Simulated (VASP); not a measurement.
A run of VASP 6.6.1 is set up as follows.

Contents of INCAR:

```
SYSTEM = MgAu
  PREC = Accurate
  ENCUT = 520
  EDIFF = 1E-6
  ISMEAR = 0
  SIGMA = 0.1
  LREAL = .False.
  LASPH = .True.
  NELM = 100
  ALGO = Normal
  ISIF = 2
  LWAVE = .False.
  LCHARG = .True.
  GGA = PE
  LELF = .True.
  LVHAR = .True.
  NBANDS = 14
```

The input KPOINTS:

```
regular mesh
0
Gamma
  6 6 6
  0 0 0
```

File POSCAR:

```
MgAu
1.0
    3.2735390700      0.0000000000      0.0000000000
    0.0000000000      3.2735390700      0.0000000000
    0.0000000000      0.0000000000      3.2735390700
Mg Au
1 1
Direct
    0.5000000000      0.5000000000      0.5000000000
    0.0000000000      0.0000000000      0.0000000000
```

Potentials or basis: VASP PAW PBE potentials, release 64 (Mg, Au).

Run with:

```sh
$ cat potpaw_PBE.64/Mg/POTCAR potpaw_PBE.64/Au/POTCAR > POTCAR
$ mpirun -np 1 vasp_std > vasp.out
```

(1) Predict the band gap on the k mesh.

(2) What does it give for the pressure?

Results:

(1) none (metal or under the smearing width).

(2) 2.6 GPa.

Timing: the PBE single point behind this (2 atoms in its input) took 3.4 s on one MPI rank of Intel Xeon 6975P-C (Granite Rapids). The host was shared, so the time is rough.
